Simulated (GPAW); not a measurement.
Input of a GPAW 26.7.0 run:

File run.py:

```python
from ase import Atoms
from ase.dft.bandgap import bandgap
from ase.io import write
from ase.units import Bohr, GPa
from gpaw import GPAW, PW
from gpaw.elf import elf_from_dft_calculation

atoms = Atoms(['Te', 'Te', 'Te', 'Te', 'O', 'O', 'O', 'O', 'O', 'O', 'O', 'O'],
              cell=[[4.796, 0.0, 0.0],
                    [0.0, 4.796, 0.0],
                    [0.0, 0.0, 7.626]],
              scaled_positions=[[0.52, 0.48, 0.75],
                                [0.98, 0.98, 0.5],
                                [0.48, 0.52, 0.25],
                                [0.02, 0.02, 0.0],
                                [0.268, 0.142, 0.818],
                                [0.358, 0.768, 0.068],
                                [0.732, 0.858, 0.318],
                                [0.642, 0.232, 0.568],
                                [0.768, 0.358, 0.932],
                                [0.858, 0.732, 0.682],
                                [0.232, 0.642, 0.432],
                                [0.142, 0.268, 0.182]],
              pbc=True)

calc = GPAW(mode=PW(800),
            xc='PBE',
            kpts={'size': (6, 6, 4), 'gamma': True},
            occupations={'name': 'fermi-dirac', 'width': 0.05},
            nbands=61,
            convergence={'density': 1e-05, 'energy': 1e-05},
            maxiter=150,
            txt='gpaw.txt')
atoms.calc = calc
energy = atoms.get_potential_energy()
forces = atoms.get_forces()
stress = atoms.get_stress()
calc.write('gs.gpw')
write('result.traj', atoms)
print(f'Energy: {energy:.6f} eV')
print('Forces (eV/A):')
print(forces.round(4))
print('Stress (GPa):', (stress / GPa).round(3))
print('Fermi level:', round(calc.get_fermi_level(), 4), 'eV')
print(f'Gap: {bandgap(calc)[0]:.4f} eV, direct: {bandgap(calc, direct=True)[0]:.4f} eV')

# fields on the real-space grid
write('density.cube', atoms, data=calc.get_pseudo_density() * Bohr**3)
write('potential.cube', atoms, data=calc.get_electrostatic_potential())
write('elf.cube', atoms, data=elf_from_dft_calculation(calc).data)
```

Potentials or basis: GPAW PAW data sets (gpaw-data 1.2.1), pw.

Run with:

```bash
$ OMP_NUM_THREADS=1 python run.py
```

Estimate the largest force.

0.738 eV/Å.

Predict the band gap on the k mesh.

2.95 eV, indirect (least direct gap 2.96 eV).

Estimate the pressure.

2.0 GPa.

Forces on the atoms (eV/Å):
```
Te   0.521 -0.522  0.000
Te  -0.522 -0.522  0.000
Te  -0.522  0.521  0.000
Te   0.522  0.522  0.000
O   -0.519 -0.506 -0.076
O    0.506 -0.519 -0.076
O    0.519  0.506 -0.076
O   -0.506  0.519 -0.076
O   -0.519  0.506  0.076
O    0.506  0.519  0.076
O    0.519 -0.506  0.076
O   -0.506 -0.519  0.076
```

Caveat: spin-orbit coupling is left out, which moves the levels of the heavy elements. A k mesh can miss the band edges.

A run of the PBE single point behind this (12 atoms in its input) took 7.2 min of wall time on one thread of Intel Xeon Platinum 8259CL (Skylake/Cascade Lake). The host was shared with other jobs, which can slow a run.
